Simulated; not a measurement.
## PdPt under changes of volume

One of the cells (15.117 Å³/atom); the others are scaled copies at fixed shape and fractional positions:

```xyz
2
Lattice="1.3834 0.7987 4.5604 -1.3834 0.7987 4.5604 0.0000 -1.5974 4.5604" Properties=species:S:1:pos:R:3 pbc="T T T"
Pt    0.0000    0.0000    6.8406
Pd    0.0000    0.0000    0.0000
```

The cell comes from a database or a generator and needn't be the stable form of this composition.

```yaml
Program: an electronic-structure code
Functional: PBEsol
Potentials_or_basis: all-electron LAPW, scalar-relativistic
Cutoff: 272 eV (chosen from the basis error)
Basis_error_allowed: 0.001 eV/atom
k_mesh: 11 × 11 × 11
Occupations: fermi-dirac, width 0.05 eV
Spin: no spin polarisation
```

| volume (Å³/atom) | energy over the lowest point (meV/atom) | pressure (GPa) |
| --- | --- | --- |
| 14.210 | 15.30 | 10.1 |
| 14.512 | ? | ? |
| 14.814 | 0.00 | -1.2 |
| 15.117 | 7.01 | -5.8 |
| 15.419 | 22.18 | -9.9 |
| 15.721 | 44.47 | -13.4 |
| 16.024 | 72.91 | -16.4 |

Problem. What does the run at 14.512 Å³/atom give?

Solution. Energy over the lowest point 2.34 meV/atom; pressure 4.1 GPa.

Worked out: A Birch-Murnaghan fit of order 3 (a polynomial in V^(-2/3)) to the other rows has its minimum at 14.73 Å³/atom with B0 = V·E''(V) = 250 GPa and B' = 5.7 at fixed shape and positions, which overstates the stiffness. It gives 2.29 meV/atom at 14.512 Å³/atom, against the run's 2.34, and -dE/dV = 3.9 GPa, against 4.1.

Energies are extrapolated to zero smearing.

Timing: 7 timed runs behind this (PBEsol single point; inputs of 2 atoms) took 85 s to 2 min of wall time each (median 99 s), on one thread of Intel Xeon at 2.7 GHz. Launch command: `dft run input.yaml --threads 1 --pin off --max-ram 3072MiB --backend cpu --events-out ev --progress --plain --runs-dir out`. The hosts were shared, so the times are rough. The program was a development build.
